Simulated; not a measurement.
Runs of the program on Ag2S. Symmetry: Fm-3m, No. 225, cubic system. The conventional cell has a = 6.248 Å, b = 6.248 Å, c = 6.248 Å, α = 90.00°, β = 90.00°, γ = 90.00°. Ag (site symmetry -43m) has 4 S at 2.71 Å as nearest neighbours. Around S (site symmetry m-3m) lie 8 Ag at 2.71 Å. The cell is a database's computed one.

```csv
task,level,spin,cell,k mesh,points for each segment of the path,gap on the mesh (eV),pressure (GPa),relaxed volume (Å³/atom)
band structure,LDA,"SOC, no magnetisation",as given,5 × 5 × 5,14,none,-8.0,-
relaxation of cell and atoms,PBEsol,off,relaxed,7 × 7 × 7,-,-,0.0,18.83
relaxation of cell and atoms,LDA,off,relaxed,7 × 7 × 7,-,none,0.0,18.12
band structure,PBEsol,off,as given,7 × 7 × 7,14,none,(a),-
band structure,LDA,off,as given,7 × 7 × 7,14,none,(b),-
phonons,PBEsol,off,as given,5 × 5 × 5,-,none,-,-
```

Alike in all rows: potentials or basis built-in PAW; cutoff (eV) 420; smearing fermi-dirac 0.05 eV.

Problem. Estimate the missing entries.

Solution. (a) -5.1; (b) -8.1.

Caveats: the PAW data sets come from PBE, with cores solved anew for the run's functional, which leaves a small shift of forces and pressure; the plane-wave basis is chosen anew once the cell has moved, so the energies of steps on either side of that aren't comparable (some runs); some modes are imaginary (some runs).

A k mesh can miss the band edges, and rows without SOC leave out spin-orbit coupling on Ag.

A gap of «none» marks a metal or a gap under the smearing width.

Runs at the PBE level aren't shown here.

Wall time of the runs: LDA band structure (3 atoms), 1.6 s; PBEsol band structure (3 atoms), 2.3 s; PBEsol cell relaxation (3 atoms), 2.6 s; LDA cell relaxation (3 atoms), 2.7 s; PBEsol phonon run, 4.1 s; LDA band structure with spin-orbit coupling (3 atoms), 22 s. They ran on 2 threads of Intel Xeon Platinum 8488C (Sapphire Rapids). The times give a sense of scale, and aren't a controlled comparison. The hosts were shared with other jobs. The program was a development build.
